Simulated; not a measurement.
## Ta2N: the effect of functional

Ta2N:

```
Ta N
1.0
     3.04932    0.00000    0.00000
    -1.52466    2.64079    0.00000
     0.00000    0.00000    4.77043
Ta N
2 1
Cartesian
  0.0000 1.7605 1.2151
  1.5247 0.8803 3.5553
  0.0000 0.0000 0.0000
```

The cell comes from a database or a generator and needn't be the stable form of this composition.

The cell isn't the ideal one: volume scaled by 0.94.

Alike in all runs:

```yaml
Program: an electronic-structure code
Task: single point
Potentials_or_basis: all-electron LAPW, scalar-relativistic
Cutoff: 353 eV (chosen from the basis error)
Basis_error_allowed: 0.002 eV/atom
k_mesh: 10 × 10 × 6
Occupations: fermi-dirac, width 0.05 eV
Spin: no spin polarisation
```

```csv
functional,pressure (GPa),largest force (eV/Å)
LDA,3.3,0.08
PBEsol,9.4,0.07
r2SCAN,?,?
```

**Question.** What does the run with functional r2SCAN give?

**Answer.** Pressure 14.2 GPa; largest force 0.48 eV/Å.

Wall time of the runs with 3 atoms in the input: PBEsol single point, 31 s; LDA single point, 31 s; r2SCAN single point, 36 s. They ran on 2 threads of Arm Neoverse V1. This isn't a like-for-like benchmark. The hosts were shared, and the program was a development build.
